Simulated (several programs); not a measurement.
Many methods on one cell: Sr2HN (R-3m)

Sr2HN (R-3m) from a database of computed structures, relaxed with r2SCAN in the unnamed code, was computed with several methods. The symmetry is R-3m (No. 166, trigonal); conventional cell a = 3.806 Å, c = 18.934 Å, 19.79 Å³ an atom. Sr has 3 N at 2.58 Å and 3 H at 2.84 Å; H has 6 Sr at 2.84 Å; N has 6 Sr at 2.58 Å. No spin polarisation and no zero-point or thermal motion.

```cif
data_structure
_symmetry_space_group_name_H-M 'R-3m:H'
_symmetry_Int_Tables_number 166
_cell_length_a 3.8057
_cell_length_b 3.8057
_cell_length_c 18.9340
_cell_angle_alpha 90.000
_cell_angle_beta 90.000
_cell_angle_gamma 120.000
_cell_volume 237.48
loop_
_atom_site_label
_atom_site_type_symbol
_atom_site_symmetry_multiplicity
_atom_site_Wyckoff_symbol
_atom_site_fract_x
_atom_site_fract_y
_atom_site_fract_z
_atom_site_occupancy
Sr1 Sr 6 c 0.66667 0.33333 0.09485 1
H1 H 3 a 0.00000 0.00000 0.00000 1
N1 N 3 b 0.33333 0.66667 0.16667 1
```

Gaps and times are for a single point on this cell; volume and bulk modulus come from each method's own relaxation or energy curve at fixed shape, which is too stiff where a cell has free coordinates or axes. Times are rough, from shared hosts (Arm Neoverse N1; Arm Neoverse V1), and each method has its own mesh and cell size. A dagger marks a closed or tiny gap in a crystal that DFT finds insulating: a failure of the method or a wrong SCF state. A double dagger marks a value from a curve with shape and coordinates held. PM6 (MOPAC), PM7 (MOPAC), GFN1-xTB (tblite), GFN2-xTB (tblite) treat a cluster of cells at its zone centre, which samples few k points: where these miss a band edge, the gap comes out too large for that reason alone. Gaps from k meshes are read at a limited set of points (mesh, symmetry points, PBE's band edges), so each method's own least gap may be somewhat smaller. xTB and the PM methods were fitted mostly to molecules, and can miss a solid's gap by electronvolts. Minimal bases can be far off for gaps. Times of the plane-wave ladder aren't listed, since it ran on unlike processors and cards. GLLB-SC's gap includes the derivative discontinuity. G0W0 is at finite bands, cutoff and mesh. d marks a direct gap, i an indirect one (no mark: not told apart), a dash a value that wasn't computed or didn't pass its checks.

```json
{"method": "PBEsol", "kind": "semilocal", "gap (eV)": "–", "own volume (Å³/atom)": "19.17", "bulk modulus (GPa)": "–", "atoms computed": "4", "processor time": "–"}
{"method": "light PBE (260 eV and a coarse mesh)", "kind": "light plane-wave", "gap (eV)": "1.84 d", "own volume (Å³/atom)": "–", "bulk modulus (GPa)": "–", "atoms computed": "4", "processor time": "2.1 s"}
{"method": "LDA", "kind": "semilocal", "gap (eV)": "1.72 i", "own volume (Å³/atom)": "18.46", "bulk modulus (GPa)": "–", "atoms computed": "4", "processor time": "–"}
{"method": "PM6 (MOPAC)", "kind": "semi-empirical", "gap (eV)": "3.88", "own volume (Å³/atom)": "–", "bulk modulus (GPa)": "–", "atoms computed": "cluster", "processor time": "–"}
{"method": "PM7 (MOPAC)", "kind": "semi-empirical", "gap (eV)": "4.73", "own volume (Å³/atom)": "–", "bulk modulus (GPa)": "–", "atoms computed": "cluster", "processor time": "–"}
{"method": "PBE", "kind": "semilocal", "gap (eV)": "1.84 i", "own volume (Å³/atom)": "20.03", "bulk modulus (GPa)": "–", "atoms computed": "4", "processor time": "–"}
{"method": "r2SCAN", "kind": "semilocal", "gap (eV)": "2.11 i", "own volume (Å³/atom)": "19.79", "bulk modulus (GPa)": "–", "atoms computed": "4", "processor time": "–"}
{"method": "GFN1-xTB (tblite)", "kind": "tight binding", "gap (eV)": "2.19", "own volume (Å³/atom)": "–", "bulk modulus (GPa)": "–", "atoms computed": "cluster", "processor time": "–"}
{"method": "GFN2-xTB (tblite)", "kind": "tight binding", "gap (eV)": "0.09†", "own volume (Å³/atom)": "–", "bulk modulus (GPa)": "–", "atoms computed": "cluster", "processor time": "–"}
{"method": "PBE+SOC", "kind": "semilocal", "gap (eV)": "1.83 d", "own volume (Å³/atom)": "–", "bulk modulus (GPa)": "–", "atoms computed": "4", "processor time": "–"}
{"method": "PBE/SZV (CP2K)", "kind": "small basis", "gap (eV)": "overlap 0.03†", "own volume (Å³/atom)": "–", "bulk modulus (GPa)": "–", "atoms computed": "4", "processor time": "–"}
{"method": "PBE/DZVP (CP2K)", "kind": "small basis", "gap (eV)": "1.68 d", "own volume (Å³/atom)": "19.97‡", "bulk modulus (GPa)": "–", "atoms computed": "4", "processor time": "–"}
{"method": "LC-ωPBE", "kind": "hybrid", "gap (eV)": "7.48 d", "own volume (Å³/atom)": "–", "bulk modulus (GPa)": "–", "atoms computed": "4", "processor time": "–"}
{"method": "GLLB-SC (GPAW)", "kind": "model potential", "gap (eV)": "4.18", "own volume (Å³/atom)": "–", "bulk modulus (GPa)": "–", "atoms computed": "4", "processor time": "–"}
{"method": "PBE0", "kind": "hybrid", "gap (eV)": "3.42 d", "own volume (Å³/atom)": "–", "bulk modulus (GPa)": "–", "atoms computed": "4", "processor time": "–"}
{"method": "HSE06", "kind": "hybrid", "gap (eV)": "2.72 d", "own volume (Å³/atom)": "19.78", "bulk modulus (GPa)": "–", "atoms computed": "4", "processor time": "–"}
{"method": "DDH-PBE0", "kind": "hybrid", "gap (eV)": "2.96 d", "own volume (Å³/atom)": "–", "bulk modulus (GPa)": "–", "atoms computed": "4", "processor time": "–"}
{"method": "HSE06+SOC", "kind": "hybrid", "gap (eV)": "2.71 d", "own volume (Å³/atom)": "–", "bulk modulus (GPa)": "–", "atoms computed": "4", "processor time": "–"}
{"method": "G0W0@PBE (220 eV screening cutoff)", "kind": "many-body", "gap (eV)": "2.64", "own volume (Å³/atom)": "–", "bulk modulus (GPa)": "–", "atoms computed": "4", "processor time": "–"}
```

Against HSE06 (2.72 eV) and with closed or daggered gaps left aside, the nearest gap at the points sampled is that of HSE06+SOC (-0.01 eV) and the farthest that of LC-ωPBE (+4.76 eV). HSE06 is only a yardstick of convenience, and nearness to it can be luck.

Volumes against r2SCAN's: PBEsol -3.1 %, LDA -6.7 %, PBE +1.2 %, HSE06 -0.1 %.

Runs without a result: PBE/single zeta (GPAW) (single point, out of time).

Only the rows marked +SOC include spin-orbit coupling.
